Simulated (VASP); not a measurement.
# What a plain VASP input misses: optical spectrum of independent particles

Plain means here: ground-state mesh, default bands. The error is the difference from a run with the tightest settings of the same material. Wanted: intraband plasma frequency within 3 %; spectrum broadened by 0.3 eV (imaginary part of ε) within 12 %. Functional: PBE.

| Material | Intraband plasma frequency: error | Spectrum broadened by 0.3 eV (imaginary part of ε): error | Worst error over its tolerance | Time (s) | Time of the tuned input (s) |
|---|---|---|---|---|---|
| Cr (Im-3m) | 1 % | 8.4 % | 0.7 | 14 | 19 |
| Sn (Im-3m) | 13 % | 162 % | 13 | 2.7 | 7.6 |
| Ni₃Al (Pm-3m) | 0.0047 % | 15 % | 1.2 | 20 | 23 |
| V (Im-3m) | 5.2 % | 10 % | 1.7 | 8.2 | 9.1 |
| Fe (Im-3m) | 9.8 % | 14 % | 3.3 | 4.9 | 7.9 |

4 of the 5 plain inputs miss the tolerance; the largest miss is Sn (Im-3m), at 13 times it. The tuned input takes longer each time.

## A tuned input: Sn (Im-3m), optical spectrum of independent particles

PBE, independent-particle dielectric function; PAW potentials Sn_d (PBE set).

INCAR.step1:
```
PREC = Accurate
ENCUT = 240
ISMEAR = 1
SIGMA = 0.1
EDIFF = 1E-7
LASPH = T
KPAR = 4
LWAVE = F
LCHARG = T
LMAXMIX = 4
```

INCAR.step2:
```
PREC = Accurate
ENCUT = 240
ISMEAR = 0
SIGMA = 0.3
EDIFF = 1E-6
LASPH = T
KPAR = 4
LWAVE = F
LCHARG = F
LMAXMIX = 4
ICHARG = 11
LOPTICS = T
NBANDS = 11
NEDOS = 3000
OMEGAMAX = 30
CSHIFT = 0.1
```

KPOINTS.step1:
```
k-points
0
Gamma
  10 10 10
```

KPOINTS.step2:
```
Automatic mesh
0
Gamma
  25 25 25
  0 0 0
```

POSCAR:
```
Sn
1.0
   -1.8946518192      1.8946518192      1.8946518192
    1.8946518192     -1.8946518192      1.8946518192
    1.8946518192      1.8946518192     -1.8946518192
Sn
1
Direct
    0.0000000000      0.0000000000      0.0000000000
```

Commands (each step's output is kept before the next begins):
```
cat potpaw_PBE.64/Sn_d/POTCAR > POTCAR
cp INCAR.step1 INCAR
cp KPOINTS.step1 KPOINTS
mpirun -np 4 vasp_std > vasp.out
cp INCAR.step2 INCAR
cp KPOINTS.step2 KPOINTS
mpirun -np 4 vasp_std > vasp.out
```
